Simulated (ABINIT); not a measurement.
GaAs:

```xyz
2
Lattice="2.6751 0.0000 0.0000 0.0000 5.2695 0.0000 0.0000 0.0000 2.8221" Properties=species:S:1:pos:R:3 pbc="T T T"
As    0.0000    0.0000    0.0017
Ga    0.0000    2.6347    1.8326
```

Measurements of this composition are mostly on another form, of space group No. 216.

Base run:

| Property | Result |
| --- | --- |
| Program | ABINIT 10.8.3 (patched build) |
| Functional | SCAN |
| Potentials or basis | JTH PAW PBE v2.0 |
| Cutoff | 544 eV |
| k mesh | 10 × 5 × 9 |
| Occupations | fermi-dirac, width 0.05 eV |
| Spin | no spin polarisation |

Its results: band gap on the k mesh none (metal or under the smearing width); pressure -3.4 GPa; largest force 0.133 eV/Å.

Problem. After a change of settings the same cell gave: band gap on the k mesh none (metal or under the smearing width); pressure 1.7 GPa; largest force 0.050 eV/Å. Which change was it?
A. functional from SCAN to RPBE
B. functional from SCAN to BLYP
C. functional from SCAN to LDA
D. functional from SCAN to WC

Solution. A.

Caveats: the PAW data sets were made with another functional, which shifts forces and pressure a little.

Runs at the PBE level aren't shown here.

Run times: 10 timed runs behind this (inputs of 2 atoms) took 55 s to 3.8 min of wall time each (median 62 s), on one thread of Arm Neoverse V1. Of these: LDA single point, 55 s; WC single point, 56 s; BLYP single point, 62 s; SCAN single point, 3.8 min. The times give a sense of scale, and aren't a controlled comparison. The hosts were shared with other jobs, which can slow a run.
